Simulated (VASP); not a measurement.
A run of VASP 6.6.1:

INCAR

```
SYSTEM = TaS2
  PREC = Accurate
  ENCUT = 520
  EDIFF = 1E-6
  ISMEAR = 0
  SIGMA = 0.05
  LREAL = .FALSE.
  LASPH = .TRUE.
  NELM = 100
  ALGO = Normal
  ISIF = 2
  LWAVE = .FALSE.
  LCHARG = .FALSE.
  ISPIN = 2
  MAGMOM = 0.5 0.5 0 0 0 0
  LORBIT = 11
  LMAXMIX = 4
  LDAU = .TRUE.
  LDAUTYPE = 2
  LDAUL = 2 -1
  LDAUU = 2 0
  LDAUJ = 0 0
  LDAUPRINT = 1
  GGA = PS
```

KPOINTS

```
Automatic mesh
0
G
  6 6 3
  0 0 0
```

POSCAR

```
TaS2
1.0
    0.0000000000     11.2499990400      2.8394997600
    1.6464998600      0.0000000000      2.8394997600
    3.2929997200     22.4999980800      0.0000000000
Ta S
2 4
Direct
    0.9200000000      0.9200000000      0.0400000000
    0.9200000000      0.9200000000      0.5400000000
    0.3584000000      0.1656000000      0.4172000000
    0.1656000000      0.3584000000      0.3208000000
    0.3584000000      0.1656000000      0.9172000000
    0.1656000000      0.3584000000      0.8208000000
```

Potentials or basis: VASP PAW PBE potentials, release 64 (Ta_pv, S).

The run is started by

```bash
$ cat potpaw_PBE.64/Ta_pv/POTCAR potpaw_PBE.64/S/POTCAR > POTCAR
$ mpirun -np 1 vasp_std > vasp.out
```

Hardware: 1 thread of Intel(R) Xeon(R) Platinum 8488C (Sapphire Rapids), on a shared host.

Q: How long does it take, and how much memory?

A: Run time: 54 min on 1 thread of Intel(R) Xeon(R) Platinum 8488C (Sapphire Rapids), on a shared host, peak memory 1.3 GiB. Counts: scf iterations 21, k points 56.
